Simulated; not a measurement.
# Two inputs for Rb3VS4

Cell: an entry of the Crystallography Open Database (COD), atoms as given.

```cif
data_Rb3VS4
_symmetry_space_group_name_H-M 'Pnma'
_symmetry_Int_Tables_number 62
_cell_length_a 9.3960
_cell_length_b 10.8892
_cell_length_c 9.3639
_cell_angle_alpha 90.000
_cell_angle_beta 90.000
_cell_angle_gamma 90.000
loop_
_atom_site_label
_atom_site_type_symbol
_atom_site_symmetry_multiplicity
_atom_site_Wyckoff_symbol
_atom_site_fract_x
_atom_site_fract_y
_atom_site_fract_z
Rb1 Rb 8 d 0.9535 0.4577 0.2076
Rb9 Rb 4 c 0.8528 0.7500 0.4104
V V 4 c 0.2198 0.2500 0.0171
S17 S 4 c 0.2054 0.2500 0.2460
S21 S 4 c 0.9932 0.7500 0.0715
S25 S 8 d 0.6705 0.5865 0.0498
```

One atom of each set is listed.

Reference run. The numbers come from a DFT calculation (PBE, plane waves and PAW, scalar-relativistic, 420 eV cutoff, Γ-centred 3×3×3 k-points, Fermi–Dirac smearing 0.02 eV).

(1) The input is changed as follows: `hamiltonian.pseudopotentials`: {kind: paw} → {kind: paw, source: jth}; `hamiltonian.xc`: pbe → rpbe; `basis.ecutwfc`: not typed → 450 eV. What happens to V_zz (10²¹ V/m²) and η?

## Answers

(1) 

| site | V_zz reference | η reference | V_zz changed | η changed |
| --- | --- | --- | --- | --- |
| Rb1 | 2.79 | 0.55 | 2.84 | 0.50 |
| Rb9 | 4.41 | 0.40 | 4.55 | 0.42 |
| V | -0.65 | 0.22 | -0.66 | 0.19 |
| S17 | 1.46 | 0.56 | 1.41 | 0.54 |
| S21 | 1.11 | 0.37 | 1.12 | 0.35 |
| S25 | 0.73 | 0.30 | 0.73 | 0.34 |

The largest change of V_zz is on Rb9, from 4.41 to 4.55. In per cent, |V_zz| changes by +2 to +3 on Rb, +1 on V, -4 to +1 on S (all sites that start above 0.5). The changed run reads another set of PAW files. SCF iterations: 8 and 10. New warnings: cutoff below recommended, radial quadrature taken. In the changed run the cutoff of 450 eV lies below the one recommended for these PAW files, yet the gradients stay close to the reference.

On the reference run: Without spin–orbit coupling (the program notes it for Rb) the gradients can shift by some per cent, and by up to a factor of two, as the program warns.

Timing: of two timed runs behind this (inputs of 32 atoms), the shorter took 2.5 min of wall time and the longer 3.2 min, on one thread of Arm Neoverse V1. Launch command: `dft run input.yaml --threads 1 --pin off --max-ram 3072MiB --backend cpu --events-out ev --progress --plain --runs-dir out`. The hosts were shared, and the program was a development build.
